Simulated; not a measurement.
Runs of the program on TiRh3. The structure is cubic, space group Pm-3m (No. 221). Conventional cell: a = 3.822 Å, b = 3.822 Å, c = 3.822 Å, α = 90.00°, β = 90.00°, γ = 90.00°. Rh (site symmetry 4/mmm) is surrounded by 8 Rh at 2.70 Å and 4 Ti at 2.70 Å. Ti (site symmetry m-3m) is surrounded by 12 Rh at 2.70 Å.

| level | cutoff (eV) | gap on the mesh (eV) | pressure (GPa) | relaxed volume (Å³/atom) |
| --- | --- | --- | --- | --- |
| RPBE | 420 | none | 0.0 | 14.53 |
| BLYP | 420 | none | 0.0 | 14.93 |
| PBEsol | 420 | none | 0.0 | 13.72 |
| revPBE | 420 | none | 0.0 | (b) |
| PBE | 420 | none | 0.0 | (a) |
| r2SCAN | 500 | none | 0.0 | 13.95 |
| LDA | 420 | none | 0.0 | 13.41 |

Alike in all rows: task relaxation of cell and atoms; potentials or basis built-in PAW; no spin polarisation; cell relaxed; k mesh 7 × 7 × 7; smearing fermi-dirac 0.05 eV.

Question: Fill in the values left out.

Answer: (a) 14.25; (b) 14.45.

Caveats: the plane-wave basis is chosen anew once the cell has moved, so the energies of steps on either side of that aren't comparable; the PAW data sets come from PBE, with cores solved anew for the run's functional, which leaves a small shift of forces and pressure (some runs).

A k mesh can miss the band edges, and the runs leave out spin-orbit coupling on Rh.

A gap of «none» marks a metal or a gap under the smearing width.

Wall time of the runs with 4 atoms in the input: revPBE cell relaxation, 7.1 s; PBE cell relaxation, 7.2 s; BLYP cell relaxation, 7.6 s; PBEsol cell relaxation, 7.9 s; RPBE cell relaxation, 8 s; LDA cell relaxation, 8.2 s; r2SCAN cell relaxation, 15 s. They ran on 2 threads of Arm Neoverse V1. Each time covers all that its run computed. The hosts were shared, so the times are rough. The program was a development build.
